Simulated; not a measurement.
A run of the program:

The input input.yaml:

```yaml
crystal:
  lattice:
    - [1.644982798, 0.9497312612, 5.3726182906]
    - [-1.644982798, 0.9497312612, 5.3726182906]
    - [0.0, -1.8994625224, 5.3726182906]
  atoms:
    - { symbol: Zr, position: [0.25093274, 0.25093274, 0.25093274] }
    - { symbol: Zr, position: [0.74906726, 0.74906726, 0.74906726] }
    - { symbol: "N", position: [0.5, 0.5, 0.5] }
    - { symbol: C, position: [0.0, 0.0, 0.0] }
kpoints:
  mp_grid: { grid: [9, 9, 9] }
  band_path:
    path:
      - [0.0, 0.0, 0.0]
      - [0.5, 0.0, 0.0]
      - [0.5, 0.1874990153, -0.1874990153]
    npoints: 10
scf:
  occupations: { method: fermi_dirac, width: 0.05 }
hamiltonian:
  xc: pbesol
  pseudopotentials: { kind: all_electron, lapw: { basis_error: 0.002 } }
output:
  forces: true
  stress: true
  eigenvalues: true
```

Potentials or basis: all-electron LAPW, scalar-relativistic.

Run with:

```sh
$ dft run input.yaml --threads 2 --pin off --max-ram 8192MiB --backend cpu --events-out ev --progress --plain --runs-dir out
```

Hardware: 2 threads of Arm Neoverse V2 (shared host).

Task: How long does it take, and how much memory?

Result: Run time: 28 s on 2 threads of Arm Neoverse V2, with other jobs on the host, peak memory 0.6 GiB. Counts: scf iterations 12, plane waves 487, k points 85, bands 44.
